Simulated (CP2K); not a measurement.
# MnO2 in CP2K: the effect of pseudo set

MnO2:

```xyz
3
Lattice="2.8566 0.0000 0.0000 -1.4283 2.4739 0.0000 0.0000 0.0000 4.6014" Properties=species:S:1:pos:R:3 pbc="T T T"
Mn    0.0000    0.0000    2.3007
O     0.0000    1.6492    3.2499
O     1.4283    0.8246    1.3515
```

Measurements of this composition are mostly on another form, of space group No. 136.

Alike in all runs:

```yaml
Program: CP2K 2026.2
Task: single point
Functional: PBE
Density_cutoff: 8163 eV
k_mesh: 11 × 11 × 6
Occupations: fermi-dirac, width 0.05 eV
Spin: collinear spin, ferromagnetic start
Starting_moments: "[4.0, 0.0, 0.0] μB"
```

| pseudo set | pressure (GPa) | largest force (eV/Å) |
| --- | --- | --- |
| PBE | ? | ? |
| PADE | 3.6 | 0.15 |
| BLYP | 5.5 | 0.32 |
| SCAN | 6.9 | 0.40 |
| PBE0 | 7.1 | 0.42 |

What does the run with pseudo set PBE give?

Pressure 5.5 GPa; largest force 0.33 eV/Å.

Caveats: the basis of atomic orbitals isn't converged, which shifts pressures, moduli and gaps; a cell with one magnetic atom can't hold antiferromagnetic order, which such compounds often take; the potentials were made for another functional, which shifts forces and pressure (some runs).

Timing: 5 timed runs behind this (PBE single point; inputs of 3 atoms) took 2.4 to 3.5 min of wall time each (median 2.9 min), on one thread of Arm Neoverse V2. Launch command: `OMP_NUM_THREADS=1 cp2k.psmp -i mno2_scf.inp -o mno2_scf.out`. The hosts were shared with other jobs.
